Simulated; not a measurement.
The system is SiO2.

```
Si O
1.0
     5.06052    0.00000    0.00000
    -2.53026    4.38254    0.00000
     0.00000    0.00000    5.54135
Si O
3 6
Direct
  0.50000 0.00000 0.00000
  0.50000 0.50000 0.66667
  0.00000 0.50000 0.33333
  0.20861 0.79139 0.16667
  0.20861 0.41721 0.50000
  0.41721 0.20861 0.83333
  0.79139 0.20861 0.16667
  0.79139 0.58279 0.50000
  0.58279 0.79139 0.83333
```

The cell comes from a database or a generator and needn't be the stable form of this composition.

```yaml
Program: an electronic-structure code
Task: relaxation of cell and atoms
Functional: RPBE
Potentials_or_basis: built-in PAW
Cutoff: "420 eV (not typed: the program's choice for these potentials)"
k_mesh: 6 × 6 × 5
Occupations: fermi-dirac, width 0.05 eV
Spin: no spin polarisation
```

At the start: volume 13.66 Å³/atom.

Task: How do energy, volume and symmetry change on relaxing?

Result: It ends after 8 steps and the volume is 14.26 Å³/atom (+4.4 %); space group P6_422 (No. 181, to 0.05 Å).

Step by step:
```tsv
step	energy change (eV)	largest force (eV/Å)	volume (Å³)
1	0.0000	0.3501	122.90
2	-0.0864	0.2020	125.46
3	-0.1129	0.0533	128.10
4	-0.1139	0.0080	128.03
5	-0.1139	0.0005	128.05
6	-0.1341	0.0002	128.05
7	-0.1335	0.0002	128.32
8	-0.1344	0.0002	128.32
```

Final structure:
```
Si O
1.0
     5.13717    0.00000    0.00000
    -2.56858    4.44892    0.00000
     0.00000    0.00000    5.61444
Si O
3 6
Direct
  0.50000 0.00000 0.00000
  0.50000 0.50000 0.66667
  0.00000 0.50000 0.33333
  0.20832 0.79168 0.16667
  0.20832 0.41663 0.50000
  0.41663 0.20832 0.83333
  0.79168 0.20832 0.16667
  0.79168 0.58337 0.50000
  0.58337 0.79168 0.83333
```

Caveat: the plane-wave basis is chosen anew once the cell has moved, so the energies of steps on either side of that aren't comparable; the pressure holds a Pulay correction of +0.5 GPa for the finite cutoff; the PAW data sets come from PBE, with cores solved anew for the run's functional, which leaves a small shift of forces and pressure.

Timing: the RPBE cell relaxation behind this (9 atoms in its input) took 20 s of wall time on 4 threads of Arm Neoverse V2, with a peak memory of 0.43 GiB. Command: `dft run input.yaml --threads 4 --pin off --max-ram 11264MiB --backend cpu --events-out ev --progress --plain --runs-dir out`. The host was shared, so the time is rough. The program was a development build.
